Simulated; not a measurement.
Wires are cut from relaxed bulk AlP (F-43m, 20.87 Å³/atom, gap on the mesh 1.63 eV); atoms and period are relaxed, and energies count from that bulk.

The calculation used DFT PBE, scalar-relativistic, plane waves, PAW.

Cutoff 420 eV, Gaussian smearing of 0.05 eV, energies at zero smearing, symmetry of each start kept, collinear spin where a moment is listed.

```
                              start atoms k mesh excess energy (eV per host atom) line energy (eV/Å) period (Å) gap on the mesh (eV) highest filled level or Fermi level under vacuum (eV) size of the moment (μB per cell)
 [001] wire, 8 host atoms a period*      8   1×1×6                             0.824               1.134       5.812                  1.22                                                   5.45                              0.00
[001] wire, 12 host atoms a period*     12   1×1×6                             0.570               1.557       4.394                     0                                                   4.12                              0.00
```

* ends far from its start.

Each run keeps its start's symmetry and one magnetic start, so lower states can exist.

Cost: 2 runs of about 2.6 core-hours in all, on Intel Xeon Platinum 8259CL (Skylake/Cascade Lake) (shared hosts).